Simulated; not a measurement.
NbW under changes of volume

One of the cells (16.572 Å³/atom); the others are scaled copies at fixed shape and fractional positions:

```
W Nb
1.0
     1.60657   -2.25837    0.00000
     1.60657    2.25837    0.00000
     0.00000    0.00000    4.56763
W Nb
1 1
Direct
  0.50000 0.50000 0.50000
  0.00000 0.00000 0.00000
```

The cell comes from a database or a generator and needn't be the stable form of this composition.

* Program: an electronic-structure code
* Functional: PBE0
* Potentials or basis: built-in PAW
* Cutoff: 420 eV (not typed: the program's choice for these potentials)
* k mesh: 6 × 6 × 4
* Occupations: fermi-dirac, width 0.05 eV
* Spin: no spin polarisation

```csv
volume (Å³/atom),energy over the lowest point (meV/atom),pressure (GPa)
15.896,?,?
16.234,5.67,5.6
16.572,0.00,-0.1
16.911,3.51,-4.7
17.925,65.60,-16.4
```

What does the run at 15.896 Å³/atom give?

Energy over the lowest point 23.85 meV/atom; pressure 11.8 GPa.

Worked out: A Birch-Murnaghan fit of order 2 (a polynomial in V^(-2/3)) to the other rows has its minimum at 16.60 Å³/atom with B0 = V·E''(V) = 228 GPa at fixed shape and positions, which overstates the stiffness. It gives 22.70 meV/atom at 15.896 Å³/atom, against the run's 23.85, and -dE/dV = 10.8 GPa, against 11.8.

Energies are extrapolated to zero smearing.

Caveats: all runs use coarse meshes; the PAW data sets come from PBE, with cores solved anew for the run's functional, which leaves a small shift of forces and pressure; the thresholds are loose for stress.

Time and hardware: 5 timed runs behind this (PBE0 single point; inputs of 2 atoms) needed 34 to 87 s of wall time each (median 47 s), on 2 threads of Intel Xeon at 2.7 GHz. Launch command: `dft run input.yaml --threads 2 --pin off --max-ram 5632MiB --backend cpu --events-out ev --progress --plain --runs-dir out`. The hosts were shared, and the program was a development build.
